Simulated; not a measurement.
**HfS₃: enthalpy under pressure, worked through**

Theory: DFT PBE, scalar-relativistic, plane waves, PAW. Run with 420 eV cutoff, 6×8×4 k-mesh, Gaussian smearing of 0.02 eV, no spin polarisation.

Reference structure (relaxed):

```yaml
crystal:
  lattice:
    - [5.15380, 0.00000, 0.04461]
    - [0.00000, 3.61888, 0.00000]
    - [-1.13156, 0.00000, 9.77061]
  atoms:
    - { symbol: Hf, position: [0.27876, 0.75000, 0.64150] }
    - { symbol: Hf, position: [0.72124, 0.25000, 0.35850] }
    - { symbol: S, position: [0.89267, 0.75000, 0.19940] }
    - { symbol: S, position: [0.10733, 0.25000, 0.80060] }
    - { symbol: S, position: [0.24013, 0.25000, 0.45119] }
    - { symbol: S, position: [0.75987, 0.75000, 0.54881] }
    - { symbol: S, position: [0.51405, 0.25000, 0.80126] }
    - { symbol: S, position: [0.48595, 0.75000, 0.19874] }
```

Cell and atoms were relaxed at each target pressure within the start's symmetry (P2_1/m), at zero temperature; other phases can be more stable under pressure. H = E + PV with P the target; E is the free energy at the smearing used, whose derivative the pressure is, per atom and counted from zero pressure. The mesh named is that at zero pressure; some other pressures ran on another.

Spin-orbit coupling is left out, which matters for the bands and energies of heavy elements.

| P (GPa) | V (Å³/atom) | E − E0 (meV) | H − H0 (meV) |
| --- | --- | --- | --- |
| 0 | 22.802 | 0.0 | 0.0 |
| 1 | 21.133 | 4.0 | 135.9 |
| 4 | 19.575 | 26.2 | 514.9 |
| 12 | 17.661 | 116.2 | 1439.0 |
| 25 | 15.826 | 324.1 | 2793.5 |

Problem. Thermodynamics gives dH/dP = V along a relaxed path. Integrate V over P by the trapezoid rule and compare with the computed enthalpies.

Solution. With 1 eV/Å³ = 160.22 GPa, each step adds the mean volume times ΔP / 160.22:
```json
{"P (GPa)": "1", "∫V dP (meV)": "137.1", "H − H0 (meV)": "135.9", "difference (meV)": "1.2"}
{"P (GPa)": "4", "∫V dP (meV)": "518.2", "H − H0 (meV)": "514.9", "difference (meV)": "3.3"}
{"P (GPa)": "12", "∫V dP (meV)": "1447.9", "H − H0 (meV)": "1439.0", "difference (meV)": "8.8"}
{"P (GPa)": "25", "∫V dP (meV)": "2806.4", "H − H0 (meV)": "2793.5", "difference (meV)": "13.0"}
```

V(P) curves upward, so the trapezoid rule runs high; integrating a smooth curve through the same points puts that excess at about 13.8 meV at 25 GPa, against the 13.0 meV found.

Problem. At 25 GPa, how much of the enthalpy change is stored energy and how much is the PV term?

Solution. E rises by 324 meV/atom and PV is 25 × 15.826 / 160.22 = 2469 meV/atom, so PV makes 88 % of ΔH. So between rival structures at high pressure a small difference in volume can outweigh the difference in energy: 1 % of this volume is worth 24.7 meV/atom at this pressure.

Problem. What bulk modulus do the lowest pressures give?

Solution. From the pressures that the runs reached, 0.01 GPa (22.802 Å³) and 1.00 GPa (21.133 Å³), B = −ΔP/Δln V = 0.99 / 0.0760 = 13 GPa, a mean over that range. Where layers or molecules are held by dispersion forces, this functional describes the zero-pressure volume and B poorly.

Problem. The gap is 1.127 eV at 0.01 GPa and 1.086 eV at 1.00 GPa. What pressure coefficient and volume deformation potential follow?

Solution. dE_g/dP = -41.7 meV/GPa, and a_V = dE_g/d ln V = −B dE_g/dP = 0.54 eV. A gap that closes or barely moves under pressure is usual where the conduction edge lies away from the zone centre, has d character, or where the bands broaden faster than they shift. If the edges move to other points of the zone within the range, this is a mean of two slopes. Gaps are Kohn–Sham gaps over the whole zone.

Cost: 9 of the runs behind this (inputs of 8 atoms) took 23 s to 8.5 min of wall time each (median 72 s), on 2 threads of Arm Neoverse V1 or Intel Xeon 6975P-C (Granite Rapids). Among them: PBE cell relaxation, 23 s. Launch command: `dft run input.yaml --threads 2 --pin off --max-ram 5120MiB --backend cpu --events-out ev --progress --plain --runs-dir out`. The hosts were shared with other jobs. The program was a development build.
